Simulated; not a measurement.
## SiO₂ under pressure: fit and missing row

SiO₂, R32, a = 7.957 Å, c = 7.849 Å. This isn't the usual stable structure of the compound. The program: r2SCAN, PAW, 500 eV, Γ-centred 6×6×6 mesh on 9 atoms, Gaussian smearing 0.02 eV; no spin polarisation. Cell and atoms are relaxed at each pressure, and no other structure is tried, so the rows at high pressure may lie past a change of phase.

| V (Å³/atom) | P (GPa) |
| --- | --- |
| 11.885 | ? |
| 13.543 | 10.00 |
| 14.642 | 4.98 |
| 15.392 | 2.01 |
| 15.939 | 0.01 |
| 16.518 | -2.01 |

Q: Take V0 = 15.939 Å³/atom, count pressures from its P0 = 0.01 GPa, fit the third-order Birch–Murnaghan form to the other rows, and predict the missing pressure.

A: With the Eulerian strain f = ½[(V0/V)^(2/3) − 1] and y = (P − P0)/[3f(1 + 2f)^(5/2)], the form is the line y = B0 + 1.5 B0 (B0′ − 4) f. Rows (f, y): 0.05736, 44.3; 0.02911, 49.4; 0.01178, 53.4; -0.01175, 60.8. Means f = 0.02163, y = 51.975; Σ(Δf)² = 0.002544, ΣΔfΔy = -0.6021; the slope is their ratio. y = 57.09 − 236.7 f GPa, so B0 = 57.1 GPa and B0′ = 4 + 2 × (-236.7)/(3 × 57.09) = 1.24. At V = 11.885, f = 0.10806, y = 31.51 and P = 16.67 GPa. The run gave 20.03 GPa, so the fit is 3.36 GPa too low, 15 % of the span of the series, against an rms of 0.10 GPa on the fitted rows. The row lies outside the fitted range. A fourth-order term fitted to the same rows gives P = 21.98 GPa at this row's volume (the line 16.67, the run 20.03), which recovers part of the miss. With a term in f² added B0′ becomes 0.40, so this figure hangs on the form. A B0′ outside 2 to 8 is unusual except in layered or molecular crystals, and here it hangs on few rows.

Run times: 12 of the runs behind this (inputs of 9 atoms) took 24 s to 2.2 min of wall time each (median 59 s), on 2 threads of various AMD EPYC and Arm Neoverse processors. For example: r2SCAN cell relaxation, 24 s. Launch command: `dft run input.yaml --threads 2 --pin off --max-ram 5120MiB --backend cpu --events-out ev --progress --plain --runs-dir out`. The hosts were shared, and the program was a development build.
